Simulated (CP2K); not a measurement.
# TiPd (P4/mmm) in CP2K: reference runs

Reference runs on TiPd: the cell as given and a disturbed copy, then over a range of volumes.

Everything below comes from runs of CP2K 2026.2. Logs are shortened: lines on timing, memory, paths and dates and some standing lists are left out, and cuts for length are marked.

### 1 Starting point

It takes space group P4/mmm (No. 123, tetragonal). The conventional cell has a = 2.815 Å, b = 2.815 Å, c = 3.866 Å, α = 90.00°, β = 90.00°, γ = 90.00°. Around Pd (site symmetry 4/mmm) lie 8 Ti at 2.77 Å and 4 Pd at 2.81 Å. Ti (site symmetry 4/mmm) is surrounded by 8 Pd at 2.77 Å and 4 Ti at 2.81 Å.

The cell comes from a database or a generator and needn't be the stable form of this composition.

### 2 Single point, PBEsol

tipd_scf.inp

```
&GLOBAL
  PROJECT tipd_scf
  RUN_TYPE ENERGY_FORCE
  PRINT_LEVEL LOW
&END GLOBAL
&FORCE_EVAL
  METHOD QS
  STRESS_TENSOR ANALYTICAL
  &DFT
    BASIS_SET_FILE_NAME BASIS_MOLOPT_UZH
    POTENTIAL_FILE_NAME POTENTIAL_UZH
    &MGRID
      CUTOFF 500
      REL_CUTOFF 60
      NGRIDS 4
    &END MGRID
    &QS
      METHOD GPW
      EPS_DEFAULT 1.0E-10
    &END QS
    &KPOINTS
      SCHEME MONKHORST-PACK 9 9 7
      GAMMA_CENTERED T
      SYMMETRY T
      SYMMETRY_BACKEND SPGLIB
    &END KPOINTS
    &SCF
      SCF_GUESS ATOMIC
      EPS_SCF 1.0E-6
      MAX_SCF 100
      ADDED_MOS 16
      CHOLESKY OFF
      EPS_EIGVAL 1.0E-7
      &DIAGONALIZATION ON
        ALGORITHM STANDARD
      &END DIAGONALIZATION
      &MIXING ON
        METHOD BROYDEN_MIXING
        ALPHA 0.4
        BETA 1.5
        NBUFFER 8
      &END MIXING
      &SMEAR ON
        METHOD FERMI_DIRAC
        ELECTRONIC_TEMPERATURE [K] 580.226
      &END SMEAR
    &END SCF
    &XC
      &XC_FUNCTIONAL
        &GGA_X_PBE_SOL
        &END GGA_X_PBE_SOL
        &GGA_C_PBE_SOL
        &END GGA_C_PBE_SOL
      &END XC_FUNCTIONAL
    &END XC
    &PRINT
      &KPOINTS ON
      &END KPOINTS
      &MULLIKEN ON
      &END MULLIKEN
      &MO ON
        ENERGIES T
        OCCUPATION_NUMBERS T
        &EACH
          QS_SCF 0
        &END EACH
        ADD_LAST NUMERIC
      &END MO
      &LOWDIN ON
      &END LOWDIN
      &HIRSHFELD ON
        SHAPE_FUNCTION DENSITY
      &END HIRSHFELD
    &END PRINT
  &END DFT
  &SUBSYS
    &CELL
      A 2.8147090400 0.0000000000 0.0000000000
      B 0.0000000000 2.8147090400 0.0000000000
      C 0.0000000000 0.0000000000 3.8657642400
      PERIODIC XYZ
    &END CELL
    &COORD
      SCALED
      Pd  0.5000000000 0.5000000000 0.5000000000
      Ti  0.0000000000 0.0000000000 0.0000000000
    &END COORD
    &KIND Pd
      BASIS_SET TZVP-MOLOPT-PBE-GTH-q18
      POTENTIAL GTH-PBE-q18
    &END KIND
    &KIND Ti
      BASIS_SET TZVP-MOLOPT-PBE-GTH-q12
      POTENTIAL GTH-PBE-q12
    &END KIND
    &PRINT
      &ATOMIC_COORDINATES ON
      &END ATOMIC_COORDINATES
      &CELL ON
      &END CELL
    &END PRINT
  &END SUBSYS
  &PRINT
    &FORCES ON
    &END FORCES
    &STRESS_TENSOR ON
    &END STRESS_TENSOR
  &END PRINT
&END FORCE_EVAL
```

Potentials or basis: POTENTIAL_UZH Pd GTH-PBE-q18, Ti GTH-PBE-q12; TZVP-MOLOPT-PBE-GTH basis.

The run is started by

```sh
$ OMP_NUM_THREADS=1 cp2k.psmp -i tipd_scf.inp -o tipd_scf.out
```

tipd_scf.out:

```text

 CP2K| version string:                                       CP2K version 2026.2
 CP2K| Input file name                                              tipd_scf.inp

 GLOBAL| Force Environment number                                              1
 GLOBAL| Basis set file name                                    BASIS_MOLOPT_UZH
 GLOBAL| Potential file name                                       POTENTIAL_UZH
 GLOBAL| MM Potential file name                                     MM_POTENTIAL
 GLOBAL| Coordinate file name                                      __STD_INPUT__
 GLOBAL| Method name                                                        CP2K
 GLOBAL| Project name                                                   tipd_scf
 GLOBAL| Run type                                                   ENERGY_FORCE
 GLOBAL| FFT library                                                       FFTW3
 GLOBAL| Diagonalization library                                       ScaLAPACK
 GLOBAL| Cholesky decomposition library                                ScaLAPACK
 GLOBAL| DGEMM library                                                      BLAS
 GLOBAL| Direct generalized diagonalization requested                          F
 GLOBAL| Matrix multiplication library                                 ScaLAPACK
 GLOBAL| Global print level                                                  LOW
 GLOBAL| Total number of message passing processes                             1
 GLOBAL| Number of threads for this process                                    1
 GLOBAL| CPU model name                                                  UNKNOWN

 CELL| Volume [angstrom^3]:                                            30.626853
 CELL| Vector a [angstrom]:       2.815     0.000     0.000   |a| =     2.814709
 CELL| Vector b [angstrom]:       0.000     2.815     0.000   |b| =     2.814709
 CELL| Vector c [angstrom]:       0.000     0.000     3.866   |c| =     3.865764
 CELL| Angle (b,c), alpha [degree]:                                    90.000000
 CELL| Angle (a,c), beta  [degree]:                                    90.000000
 CELL| Angle (a,b), gamma [degree]:                                    90.000000
 CELL| Numerically orthorhombic:                                             YES
 CELL| Periodicity                                                           XYZ

 CELL_REF| Volume [angstrom^3]:                                        30.626853
 CELL_REF| Vector a [angstrom     2.815     0.000     0.000   |a| =     2.814709
 CELL_REF| Vector b [angstrom     0.000     2.815     0.000   |b| =     2.814709
 CELL_REF| Vector c [angstrom     0.000     0.000     3.866   |c| =     3.865764
 CELL_REF| Angle (b,c), alpha [degree]:                                90.000000
 CELL_REF| Angle (a,c), beta  [degree]:                                90.000000
 CELL_REF| Angle (a,b), gamma [degree]:                                90.000000
 CELL_REF| Numerically orthorhombic:                                         YES
 CELL_REF| Periodicity                                                       XYZ

 GENERATE|  Preliminary Number of Bonds generated:                             0
 GENERATE|  Achieved consistency in connectivity generation.

 *******************************************************************************
 *******************************************************************************
 **            Copyright (C) by CP2K developers group (2000-2026)             **
 *******************************************************************************

 TOTAL NUMBERS AND MAXIMUM NUMBERS

  Total number of            - Atomic kinds:                                   2
                             - Atoms:                                          2
                             - Shell sets:                                     2
                             - Shells:                                        22
                             - Primitive Cartesian functions:                 13
                             - Cartesian basis functions:                     82
                             - Spherical basis functions:                     70

  Maximum angular momentum of- Orbital basis functions:                        3
                             - Local part of the GTH pseudopotential:          2
                             - Non-local part of the GTH pseudopotential:      4

 MODULE QUICKSTEP: ATOMIC COORDINATES IN ANGSTROM

   Atom Kind Element         X             Y             Z       Z(eff)     Mass
      1    1 Pd   46      1.407355      1.407355      1.932882  18.0000 106.4200
      2    2 Ti   22      0.000000      0.000000      0.000000  12.0000  47.8670

 SCF PARAMETERS         Density guess:                                    ATOMIC
                        --------------------------------------------------------
                        max_scf:                                             100
[... 28 lines left out ...]
 BRILLOUIN| K-Point point group symmetrization                                ON
 BRILLOUIN| Symmetry backend                                             SPGLIB
 BRILLOUIN| Symmetry reduction method                                    SPGLIB
 BRILLOUIN| Wavefunction type                                            COMPLEX
 BRILLOUIN| List of Kpoints [2 Pi/Bohr]                                       60
 BRILLOUIN| Number           Weight            X              Y              Z
 BRILLOUIN|     1           0.01411       -0.44444       -0.44444       -0.42857
 BRILLOUIN|     2           0.01411       -0.44444       -0.44444       -0.28571
 BRILLOUIN|     3           0.01411       -0.44444       -0.44444       -0.14286
 BRILLOUIN|     4           0.00705       -0.44444       -0.44444        0.00000
 BRILLOUIN|     5           0.02822       -0.44444       -0.33333       -0.42857
 BRILLOUIN|     6           0.02822       -0.44444       -0.33333       -0.28571
[... 32 lines left out ...]
 BRILLOUIN|    39           0.01411       -0.22222       -0.22222       -0.14286
 BRILLOUIN|    40           0.00705       -0.22222       -0.22222        0.00000
 [... further k-points ...]
 *******************************************************************************

 Extrapolation method: initial_guess

 Number of electrons:                                                         30
 Number of occupied orbitals:                                                 15
 Number of molecular orbitals:                                                31

 Number of orbital functions:                                                 70
 Number of independent orbital functions:                                     70

 SCF WAVEFUNCTION OPTIMIZATION

  Step     Update method      Time    Convergence         Total energy    Change
  ------------------------------------------------------------------------------
     1 NoMix/Diag. 0.40E+00    7.9     0.97196016      -185.1806944116 -1.85E+02
     2 Broy./Diag. 0.40E+00    6.1     0.89234151      -189.6472929700 -4.47E+00
     3 Broy./Diag. 0.40E+00    6.1     0.27166567      -185.0157259711  4.63E+00
     4 Broy./Diag. 0.40E+00    6.1     0.37647384      -185.0073125796  8.41E-03
     5 Broy./Diag. 0.40E+00    6.1     0.11797740      -184.7405290654  2.67E-01
     6 Broy./Diag. 0.40E+00    6.1     0.01503073      -184.4637247797  2.77E-01
     7 Broy./Diag. 0.40E+00    6.1     0.02692563      -184.5398445938 -7.61E-02
     8 Broy./Diag. 0.40E+00    6.1     0.00103414      -184.5339926706  5.85E-03
     9 Broy./Diag. 0.40E+00    6.1     0.00269308      -184.5311805240  2.81E-03
    10 Broy./Diag. 0.40E+00    6.1     0.00114667      -184.5282599927  2.92E-03
    11 Broy./Diag. 0.40E+00    6.1     0.00016053      -184.5288808025 -6.21E-04
    12 Broy./Diag. 0.40E+00    6.1     0.00011338      -184.5291653423 -2.85E-04
    13 Broy./Diag. 0.40E+00    6.1     0.00001107      -184.5290371837  1.28E-04
    14 Broy./Diag. 0.40E+00    6.1     0.00001275      -184.5290438674 -6.68E-06
    15 Broy./Diag. 0.40E+00    6.0     0.00000135      -184.5290459078 -2.04E-06
    16 Broy./Diag. 0.40E+00    6.0     0.00000030      -184.5290458378  7.00E-08

  *** SCF run converged in    16 steps ***

  Electronic density on regular grids:        -30.0000000001       -0.0000000001
  Core density on regular grids:               29.9999999989       -0.0000000011
  Total charge density on r-space grids:       -0.0000000011
  Total charge density g-space grids:          -0.0000000011

  Overlap energy of the core charge distribution:               0.00000000000000
  Self energy of the core charge distribution:               -327.78386994780857
  Core Hamiltonian energy:                                     79.82627836280297
  Hartree energy:                                              83.09537615153209
  Exchange-correlation energy:                                -19.66616738229117
  Electronic entropic energy:                                  -0.00066302185084
  Fermi energy:                                                 0.50855008935957

  Total energy:                                              -184.52904583778002
  Total energy (extrapolated to T->0):                       -184.52871432685458

 MO| EIGENVALUES AND OCCUPATION NUMBERS FOR K POINT 1
 MO|
 MO|  Index      Eigenvalue [a.u.]        Eigenvalue [eV]             Occupation
 MO|      1              -2.610998             -71.048875               2.000000
 MO|      2              -1.575895             -42.882279               2.000000
 MO|      3              -1.358389             -36.963651               2.000000
 MO|      4              -1.358378             -36.963335               2.000000
 MO|      5              -1.358107             -36.955979               2.000000
 MO|      6              -0.713429             -19.413382               2.000000
[... 504 lines left out ...]
 MO|     30               1.488868              40.514163               0.000000
 MO|     31               1.539173              41.883031               0.000000
 MO| Sum:                                                              30.069677
 MO| E(Fermi):            0.508550 a.u.         13.838352 eV

 [... the levels of further k-points ...]

 !-----------------------------------------------------------------------------!
                     Mulliken Population Analysis

 #  Atom  Element  Kind  Atomic population                           Net charge
       1     Pd       1         18.277988                             -0.277988
       2     Ti       2         11.722012                              0.277988
 # Total charge                             30.000000                  0.000000

 !-----------------------------------------------------------------------------!

 !-----------------------------------------------------------------------------!
                           Hirshfeld Charges

  #Atom  Element  Kind  Ref Charge     Population                    Net charge
      1       Pd     1      18.000         17.769                         0.231
      2       Ti     2      12.000         12.231                        -0.231

  Total Charge                                                           -0.000
 !-----------------------------------------------------------------------------!

 LOWDIN POPULATION ANALYSIS

 #  Atom  Element  Kind  Atomic population                           Net charge
       1     Pd       1         18.342612                             -0.342612
       2     Ti       2         11.657388                              0.342612
 # Total charge                             30.000000                  0.000000

 ENERGY| Total FORCE_EVAL ( QS ) energy [hartree]           -184.529045816370825

 FORCES| Atomic forces [hartree/bohr]
 FORCES|   Atom     x               y               z               |f|
 FORCES|      1  2.04954794E-11  2.05523307E-11  7.89531376E-12   3.00798762E-11
 FORCES|      2  2.67154559E-10  2.67099347E-10  2.50130399E-10   4.53077075E-10
 FORCES| Sum     2.87650038E-10  2.87651678E-10  2.58025713E-10
 FORCES| Total atomic force                                       4.81729489E-10

 STRESS| Analytical stress tensor [bar]
 STRESS|                        x                   y                   z
 STRESS|      x       -2.95562905811E+04   9.19679882424E-05   1.37851601076E-04
 STRESS|      y        9.19679882424E-05  -2.95562905813E+04   1.37890197950E-04
 STRESS|      z        1.37851601076E-04   1.37890197950E-04  -3.70808089220E+04
 STRESS| 1/3 Trace                                            -3.20644633614E+04
 STRESS| Determinant                                          -3.23928421765E+13

 STRESS| Eigenvectors and eigenvalues of the analytical stress tensor [bar]
 STRESS|                        1                   2                   3
 STRESS| Eigenvalues  -3.70808089220E+04  -2.95562906731E+04  -2.95562904892E+04
 STRESS|      x          -0.000000018320     -0.706717835159      0.707495513391
 STRESS|      y          -0.000000018325      0.707495513391      0.706717835159
 STRESS|      z           1.000000000000      0.000000000018      0.000000025912
```

It took 1.9 min on 1 thread of Arm Neoverse V2, shared host; peak memory 0.37 GiB.

Results:

* Free energy: -5021.2907 eV
* Pressure: -3.2 GPa
* Band gap on the k mesh: none (metal or under the smearing width)
* Mulliken charges: Pd -0.28; Ti +0.28 e
* Hirshfeld charges: Pd +0.23; Ti -0.23 e

Caveat: Mulliken charges move with the basis; the potentials were made for another functional, which shifts forces and pressure; the basis of atomic orbitals isn't converged, which shifts pressures, moduli and gaps.

### 3 Single point, PBEsol, 15.31 Å³/atom

tipd_eos.inp

```
&GLOBAL
  PROJECT tipd_eos
  RUN_TYPE ENERGY_FORCE
  PRINT_LEVEL LOW
&END GLOBAL
&FORCE_EVAL
  METHOD QS
  STRESS_TENSOR ANALYTICAL
  &DFT
    BASIS_SET_FILE_NAME BASIS_MOLOPT_UZH
    POTENTIAL_FILE_NAME POTENTIAL_UZH
    &MGRID
      CUTOFF 500
      REL_CUTOFF 60
      NGRIDS 4
    &END MGRID
    &QS
      METHOD GPW
      EPS_DEFAULT 1.0E-10
    &END QS
    &KPOINTS
      SCHEME MONKHORST-PACK 9 9 7
      GAMMA_CENTERED T
      SYMMETRY T
      SYMMETRY_BACKEND SPGLIB
    &END KPOINTS
    &SCF
      SCF_GUESS ATOMIC
      EPS_SCF 1.0E-6
      MAX_SCF 100
      ADDED_MOS 16
      CHOLESKY OFF
      EPS_EIGVAL 1.0E-7
      &DIAGONALIZATION ON
        ALGORITHM STANDARD
      &END DIAGONALIZATION
      &MIXING ON
        METHOD BROYDEN_MIXING
        ALPHA 0.4
        BETA 1.5
        NBUFFER 8
      &END MIXING
      &SMEAR ON
        METHOD FERMI_DIRAC
        ELECTRONIC_TEMPERATURE [K] 580.226
      &END SMEAR
    &END SCF
    &XC
      &XC_FUNCTIONAL
        &GGA_X_PBE_SOL
        &END GGA_X_PBE_SOL
        &GGA_C_PBE_SOL
        &END GGA_C_PBE_SOL
      &END XC_FUNCTIONAL
    &END XC
    &PRINT
      &KPOINTS ON
      &END KPOINTS
      &MULLIKEN ON
      &END MULLIKEN
      &MO ON
        ENERGIES T
        OCCUPATION_NUMBERS T
        &EACH
          QS_SCF 0
        &END EACH
        ADD_LAST NUMERIC
      &END MO
    &END PRINT
  &END DFT
  &SUBSYS
    &CELL
      A 2.8147090400 0.0000000000 0.0000000000
      B 0.0000000000 2.8147090400 0.0000000000
      C 0.0000000000 0.0000000000 3.8657642400
      PERIODIC XYZ
    &END CELL
    &COORD
      SCALED
      Pd  0.5000000000 0.5000000000 0.5000000000
      Ti  0.0000000000 0.0000000000 0.0000000000
    &END COORD
    &KIND Pd
      BASIS_SET TZVP-MOLOPT-PBE-GTH-q18
      POTENTIAL GTH-PBE-q18
    &END KIND
    &KIND Ti
      BASIS_SET TZVP-MOLOPT-PBE-GTH-q12
      POTENTIAL GTH-PBE-q12
    &END KIND
    &PRINT
      &ATOMIC_COORDINATES ON
      &END ATOMIC_COORDINATES
      &CELL ON
      &END CELL
    &END PRINT
  &END SUBSYS
  &PRINT
    &FORCES ON
    &END FORCES
    &STRESS_TENSOR ON
    &END STRESS_TENSOR
  &END PRINT
&END FORCE_EVAL
```

Potentials or basis: POTENTIAL_UZH Pd GTH-PBE-q18, Ti GTH-PBE-q12; TZVP-MOLOPT-PBE-GTH basis.

The run is started by

```sh
$ OMP_NUM_THREADS=1 cp2k.psmp -i tipd_eos.inp -o tipd_eos.out
```

Run time: 1.9 min. Hardware: 1 thread of Arm Neoverse V2, shared host; peak memory 0.37 GiB.

Results (log left out):

| Item | Value |
| --- | --- |
| Free energy | -5021.2907 eV |
| Pressure | -3.2 GPa |
| Band gap on the k mesh | none (metal or under the smearing width) |
| Mulliken charges | Pd -0.28; Ti +0.28 e |

Caveat: Mulliken charges move with the basis; the potentials were made for another functional, which shifts forces and pressure; the basis of atomic orbitals isn't converged, which shifts pressures, moduli and gaps.

### 4 Single point, PBEsol, 15.01 Å³/atom (volume scaled by 0.98)

tipd_eos.inp: that of step 3 with these lines changed.

```diff
@@ -11,2 +11,3 @@
     POTENTIAL_FILE_NAME POTENTIAL_UZH
+    WFN_RESTART_FILE_NAME previous-RESTART.kp
     &MGRID
@@ -27,3 +28,3 @@
     &SCF
-      SCF_GUESS ATOMIC
+      SCF_GUESS RESTART
       EPS_SCF 1.0E-6
@@ -72,5 +73,5 @@
     &CELL
-      A 2.8147090400 0.0000000000 0.0000000000
-      B 0.0000000000 2.8147090400 0.0000000000
-      C 0.0000000000 0.0000000000 3.8657642400
+      A 2.7958178061 0.0000000000 0.0000000000
+      B 0.0000000000 2.7958178061 0.0000000000
+      C 0.0000000000 0.0000000000 3.8398187318
       PERIODIC XYZ
```

The run is started by

```sh
$ OMP_NUM_THREADS=1 cp2k.psmp -i tipd_eos.inp -o tipd_eos.out
```

Wall time 1.9 min (1 thread of Arm Neoverse V2, shared host); peak memory 0.37 GiB.

The run converged. Its results:

```yaml
Free_energy: -5021.2965 eV
Pressure: 0.2 GPa
Band_gap_on_the_k_mesh: none (metal or under the smearing width)
Mulliken_charges: Pd -0.28; Ti +0.28 e
```

Caveat: Mulliken charges move with the basis; the potentials were made for another functional, which shifts forces and pressure; the basis of atomic orbitals isn't converged, which shifts pressures, moduli and gaps.

### 5 Single point, PBEsol, 15.62 Å³/atom (volume scaled by 1.02)

tipd_eos.inp: that of step 4 with these lines changed.

```diff
@@ -73,5 +73,5 @@
     &CELL
-      A 2.7958178061 0.0000000000 0.0000000000
-      B 0.0000000000 2.7958178061 0.0000000000
-      C 0.0000000000 0.0000000000 3.8398187318
+      A 2.8333500405 0.0000000000 0.0000000000
+      B 0.0000000000 2.8333500405 0.0000000000
+      C 0.0000000000 0.0000000000 3.8913660738
       PERIODIC XYZ
```

The run is started by

```sh
$ OMP_NUM_THREADS=1 cp2k.psmp -i tipd_eos.inp -o tipd_eos.out
```

Run time: 87 s. Hardware: 1 thread of Arm Neoverse V2, shared host; peak memory 0.37 GiB.

Results (log left out):

| Quantity | Value |
| --- | --- |
| Free energy | -5021.2725 eV |
| Pressure | -6.3 GPa |
| Band gap on the k mesh | none (metal or under the smearing width) |
| Mulliken charges | Pd -0.28; Ti +0.28 e |

Caveat: Mulliken charges move with the basis; the potentials were made for another functional, which shifts forces and pressure; the basis of atomic orbitals isn't converged, which shifts pressures, moduli and gaps.

(Continued in part 2 of 2.)
